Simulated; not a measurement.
# LaGeAu: frozen-core PAW against all-electron methods

```
La Ge Au
1.0
     4.46200    0.00000    0.00000
    -2.23100    3.86421    0.00000
     0.00000    0.00000    8.16050
La Ge Au
2 2 2
Direct
  0.00000 0.00000 0.00960
  0.00000 0.00000 0.50960
  0.33333 0.66667 0.77730
  0.66667 0.33333 0.27730
  0.33333 0.66667 0.25000
  0.66667 0.33333 0.75000
```

Atom numbers follow the list: La1, La2, Ge3, Ge4, Au5, Au6.

The cell is COD entry 1510164, as deposited and not checked against the literature; nothing was relaxed.

Spin–orbit coupling is left out, though it moves levels of the heavy atoms by tenths of an eV or more.

Methods: DFT, PBE, PAW with the program's default frozen-core files, scalar-relativistic; DFT, PBE, all-electron PAW with datasets made for the crystal, scalar-relativistic; DFT, PBE, all-electron LAPW, scalar-relativistic.

For PAW: a Γ-centred 9×9×5 k mesh, Fermi–Dirac smearing of 0.05 eV, cutoff 420 eV, no spin polarisation. The crystal-made all-electron datasets (AE datasets) take a cutoff of 280 eV at this cell. LAPW targets a basis error of 1 meV/atom. The runs share mesh, smearing and spin set-up. Plane-wave (PAW) pressures include the program's estimate of the Pulay term.

Stress and pressure are positive in compression.

No spin–orbit coupling: at heavy atoms the gradients can be off by tens of per cent for that reason.

In a metal, gradients converge slowly with the k mesh: the values move by tens of per cent from one mesh to another, at times in sign, so only the comparison on one mesh counts.

Levels count from the Fermi level.

| quantity | PAW | AE datasets | LAPW |
| --- | --- | --- | --- |
| pressure (GPa) | 3.00 | 3.02 | 3.02 |
| stress xx (GPa) | 3.49 | 3.51 | 3.51 |
| stress zz (GPa) | 2.02 | 2.04 | 2.04 |
| force on La1, z (eV/Å) | -0.026 | -0.026 | -0.026 |
| force on Ge3, z (eV/Å) | 0.104 | 0.104 | 0.104 |
| force on Au5, z (eV/Å) | -0.078 | -0.078 | -0.078 |
| highest filled level at Γ (eV) | -0.343 | -0.343 | -0.343 |
| lowest empty level at Γ (eV) | 0.167 | 0.168 | 0.168 |
| highest filled level at L (eV) | -0.776 | -0.776 | -0.776 |
| lowest empty level at L (eV) | 0.195 | 0.195 | 0.195 |
| field gradient Vzz at Ge3 (10²¹ V/m²) | -3.77 | -3.73 | – |
| field gradient Vzz at Au5 (10²¹ V/m²) | 35.64 | 36.54 | – |

PAW's pressure differs from the LAPW value by -0.03 GPa.

Cost: 3 timed runs behind this (inputs of 6 atoms) took 43 s to 2.9 min of wall time each, on 2 threads (processor not recorded). The program was a development build.
